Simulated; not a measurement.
**Nuclear-site quantities of ScAs as the cell is scaled**

```yaml
crystal:
  lattice:
    - [0.00000, 2.74350, 2.74350]
    - [2.74350, 0.00000, 2.74350]
    - [2.74350, 2.74350, 0.00000]
  atoms:
    - { symbol: Sc, position: [0.00000, 0.00000, 0.00000] }
    - { symbol: As, position: [0.50000, 0.50000, 0.50000] }
```

Atoms are numbered in the order listed.

The conventional cell has a = 5.487 Å, b = 5.487 Å, c = 5.487 Å, α = 90.00°, β = 90.00°, γ = 90.00°. Sc (atom 1) is surrounded by 6 As at 2.74 Å. As (atom 2) has 6 Sc at 2.74 Å as nearest neighbours.

The cell is COD entry 9008711, as deposited and not checked against the literature; nothing was relaxed. It differs from other determinations.

Computed with DFT, PBE, all-electron PAW with datasets made for the crystal, scalar-relativistic.

Sampling and basis: a Γ-centred 10×10×10 k mesh, Fermi–Dirac smearing of 0.03 eV, cutoff 240 eV (chosen by the program for this cell), no spin polarisation.

The contact density is the mean electron density over the nuclear volume; its changes follow the s electrons' response to bonding and compression. Changes below are taken from the unscaled cell, where it is 48601 e/Å³ at Sc1, 235561 e/Å³ at As2.

```csv
V/V(cell),P (GPa),Δρ(0) Sc1 (e/Å³),Δρ(0) As2 (e/Å³)
0.9405,5.7,0.09,?
1.0000,-0.2,0.00,0.00
1.0600,-4.5,?,?
```

(1) What belongs in the row "1.0600", column "Δρ(0) As2 (e/Å³)"?

(2) What belongs in the row "0.9405", column "Δρ(0) As2 (e/Å³)"?

(3) Fill in "Δρ(0) Sc1 (e/Å³)" for the row "1.0600".

The datasets are made afresh for each cell, so very small changes are uncertain.

Results:

(1) 0.63.

(2) -0.34.

(3) -0.08.

Run times: 3 timed runs behind this (inputs of 2 atoms) needed 8.6 to 15 s of wall time each, on one thread (processor not recorded). Launch command: `dft run input.yaml --threads 1 --pin off --max-ram 2048MiB --backend cpu --events-out ev --progress --plain --runs-dir out`. The program was a development build.
